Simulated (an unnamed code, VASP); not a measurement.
# TiPt in VASP and in the unnamed code

```
Pt Ti
1.0
     3.19200    0.00000    0.00000
     0.00000    3.19200    0.00000
     0.00000    0.00000    3.19200
Pt Ti
1 1
Direct
  0.00000 0.00000 0.00000
  0.50000 0.50000 0.50000
```

Alike in both runs: task band structure; functional r2SCAN; k mesh 6 × 6 × 6; occupations fermi-dirac, width 0.05 eV; spin-orbit coupling, no magnetisation.

|  | VASP | unnamed code |
| --- | --- | --- |
| version | VASP 6.6.1 | unnamed code |
| potentials or method | VASP PAW PBE potentials, release 64 (Pt, Ti_sv) | unnamed-code PAW |
| plane-wave cutoff (eV) | 520 | 500 |
| valence electrons in the cell | 22 | 30 |

The unnamed code gave:

* gap on the k mesh at the Fermi level (eV): none
* pressure (GPa): -6.3

Task: Which values does VASP return?

Result: gap on the k mesh at the Fermi level (eV): none; pressure (GPa): -5.6.

A gap of «none» marks a metal or a gap that the smearing closes. The functional is the same, so the differences come from potentials, cutoffs and numerics. The two sets of potentials don't hold the same shells in valence.

Caveats: the PAW data sets were made with another functional, which shifts forces and pressure a little (VASP); the PAW data sets come from PBE, with cores solved anew for the run's functional, which leaves a small shift of forces and pressure (unnamed code).

Run times:

|  | VASP | unnamed code |
| --- | --- | --- |
| wall time | not given | 21 s |
| run on | 1 core | 2 threads |
| processor | AMD EPYC 9R45 (Zen 5) | Arm Neoverse V1 |
| launch command | `mpirun -np 1 vasp_ncl > vasp.out` | `dft run input.yaml --threads 2 --pin off --max-ram 5632MiB --backend cpu --events-out ev --progress --plain --runs-dir out` |

Each run was timed once on a shared host, so it is rough. A run may also have computed things that aren't shown. The unnamed code was a development build. These times show the scale of the cost.
